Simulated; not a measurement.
## SnH₈N₂F₆: field gradients at two levels of theory

Cell: a computed structure from the Materials Project (it need not be an observed phase), ions relaxed with PBE at fixed cell.

Space group P-3m1 (No. 164); a = 6.2864, c = 4.8407 Å, γ = 120.00°.

| site | Wyckoff | site symmetry | x | y | z |
| --- | --- | --- | --- | --- | --- |
| Sn | 1a | -3m. | 0.0000 | 0.0000 | 0.0000 |
| H2 | 2d | 3m. | 0.3333 | 0.6667 | 0.8670 |
| H4 | 6i | .m. | 0.5110 | 0.7555 | 0.5789 |
| N | 2d | 3m. | 0.3333 | 0.6667 | 0.6547 |
| F | 6i | .m. | 0.3050 | 0.1525 | 0.7684 |

One atom of each set is listed.

First run. The numbers come from a DFT calculation (PBE, plane waves and PAW, scalar-relativistic, 420 eV cutoff, Γ-centred 4×4×4 k-points, Fermi–Dirac smearing 0.02 eV).

| site | V_zz (10²¹ V/m²) | η |
| --- | --- | --- |
| Sn | 1.67 | 0.00 |
| H2 | 3.18 | 0.00 |
| H4 | 2.90 | 0.02 |
| N | 0.59 | 0.00 |
| F | 12.03 | 0.03 |

Second run. The same atoms and settings, except that the functional is r2SCAN and the cutoff is 500 eV.

(1) Given the first result, estimate the second.

Answers

(1) 

```
site   V_zz     η  change of V_zz
  Sn   1.71  0.00           +0.04
  H2   3.11  0.00           -0.07
  H4   2.83  0.02           -0.07
   N   0.59  0.00            0.00
   F  11.67  0.03           -0.36
```

The largest change of V_zz is on F, from 12.03 to 11.67. In per cent, |V_zz| changes by +2 on Sn, -2 on H, 0 on N, -3 on F (all sites that start above 0.5). Isomer shifts (Sn against SnO₂, from the density at the nucleus and a line fitted to measured compounds for each functional; the lines scatter by about 0.1 mm/s, so smaller changes between functionals mean little): Sn -0.26 → -0.26 mm/s.

Without spin–orbit coupling (the program notes it for Sn) the gradients can shift by some per cent, and by up to a factor of two, as the program warns. The lattice is static: at room temperature ammonium may turn and average the couplings of its hydrogen.
For the second run: The largest force is 0.4 eV/Å, so the atoms aren't at the calculated equilibrium and relaxing them would move these values. With these PAW files V_zz is typically within 2 to 3 % of all-electron values, but misses above 10 % occur on Sn.

Of two timed runs behind this (inputs of 17 atoms), the shorter took 21 s of wall time and the longer 41 s, on one thread of Arm Neoverse V2. Launch command: `dft run input.yaml --threads 1 --pin off --max-ram 2560MiB --backend cpu --events-out ev --progress --plain --runs-dir out`. The hosts were shared, so the times are rough. The program was a development build.
